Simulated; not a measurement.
A crystal relaxed with r2SCAN has space group P4_2/mnm (No. 136) and a = 7.022 Å, c = 7.299 Å.

```
atom  site       x       y       z
  Xx    8j  0.1552  0.1552  0.2636
  Xx    4c  0.5000  0.0000  0.0000
  Ru    4f  0.6560  0.6560  0.0000
```

r2SCAN gives an indirect gap of 0.38 eV, from A–Z (0.12 of the way from A) to Γ–Z (0.77 of the way from Γ); the least direct gap is 0.77 eV at M–Γ (0.20 of the way from M). HSE06 gives an indirect gap of 0.57 eV, from A–Z (0.12 of the way from A) to Γ–Z (0.77 of the way from Γ); the least direct gap is 1.10 eV at M–Γ (0.20 of the way from M). PBE gives an indirect gap of 0.24 eV, from A–Z (0.10 of the way from A) to Γ–Z (0.80 of the way from Γ); the least direct gap is 0.60 eV at M–Γ (0.20 of the way from M). Meshes: r2SCAN 4×4×4, HSE06 2×2×2, PBE 4×4×4.

Problem. Which element is Xx?
A. Tl
B. B
C. Ga
D. In

Solution. D. Xx is In: a 16-atom cell of In3Ru (P4_2/mnm) from a materials database. Around In lie 3 Ru at 2.69–2.78 Å and 3 In at 3.08–3.17 Å; around In lie 2 Ru at 2.65 Å and 4 In at 3.17 Å; around Ru lie 8 In at 2.65–2.78 Å.

The values are computed, spin-unpolarised, and not measurements.

Spin-orbit coupling is left out, which matters wherever the heavy atoms make up the band edges.

Where an edge lies off the special points, it is a point of the mesh or the k point where a search put PBE's edge or least direct gap, reused for the other functionals, whose own edges may lie a little apart; PBE's own value is read along its path and can be a few hundredths of an eV high.

The meshes of the hybrids are coarse, so their gaps aren't converged to the digits shown.

Run times: 6 timed runs behind this (inputs of 16 atoms) needed 12 s to 2.1 min of wall time each (median 21 s), on one NVIDIA H100 GPU, with 2 threads of AMD EPYC 7R13 (Zen 3). Among them: PBE band structure, 12 s; PBE relaxation, 15 s; r2SCAN relaxation, 17 s; r2SCAN single point, 25 s; HSE06 single point, 2.1 min. The times give a sense of scale, and aren't a controlled comparison. The hosts were shared, so the times are rough. The program was a development build.
